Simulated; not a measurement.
Clean, relaxed (100) surface of Ni3Sn, space group Fm-3m (No. 225) (top face towards +c; atoms held fixed, by place in the list: 1, 2, 3, 4, 5, 6):

```
CELL_PARAMETERS angstrom
4.19876 0.00000 0.00000
0.00000 4.19876 0.00000
0.00000 0.00000 24.42242
ATOMIC_POSITIONS crystal
Ni 0.50000 0.00000 0.34804
Ni 0.00000 0.50000 0.34804
Ni 0.00000 0.00000 0.40882
Sn 0.50000 0.50000 0.40882
Ni 0.00000 0.50000 0.46961
Ni 0.50000 0.00000 0.46961
Ni 0.50000 0.50000 0.53003
Sn 0.00000 0.00000 0.53006
Ni 0.50000 0.00000 0.59141
Ni 0.00000 0.50000 0.59141
Ni 0.00000 0.00000 0.64607
Sn 0.50000 0.50000 0.65551
```

Theory: DFT PBE, scalar-relativistic, plane waves, PAW. Cutoff 420 eV; k points 7×7×1 on the computed 12-atom cell (Γ-centred); Gaussian smearing, width 0.10 eV; no spin polarisation. The cell repeats along c with a dipole correction in the vacuum.

The adsorption energy is E(slab + adsorbate) − E(slab) − E(free adsorbate, spin-polarised where open-shell). With the adsorbate the cell is lengthened along c to keep the vacuum.

**Question.** S (atom) is put on the top face (one adsorbate per 17.6 Å²) at each of these sites and relaxed. Order them from strongest to weakest binding.
A. top (Sn) at (0.50, 0.50)
B. bridge (Sn-Ni) at (0.25, 0.75)

**Answer.** B (-3.88 eV), A (-2.59 eV).

Each end is the local minimum or symmetric point that its start leads to. The slab is only 7.4 Å thick, so the energies aren't converged with thickness.

Spin polarisation was left out, and a magnetic state may lie lower.

Cost: 3 runs of about 20 core-minutes in all, on Intel Xeon Platinum 8488C (Sapphire Rapids) (shared hosts).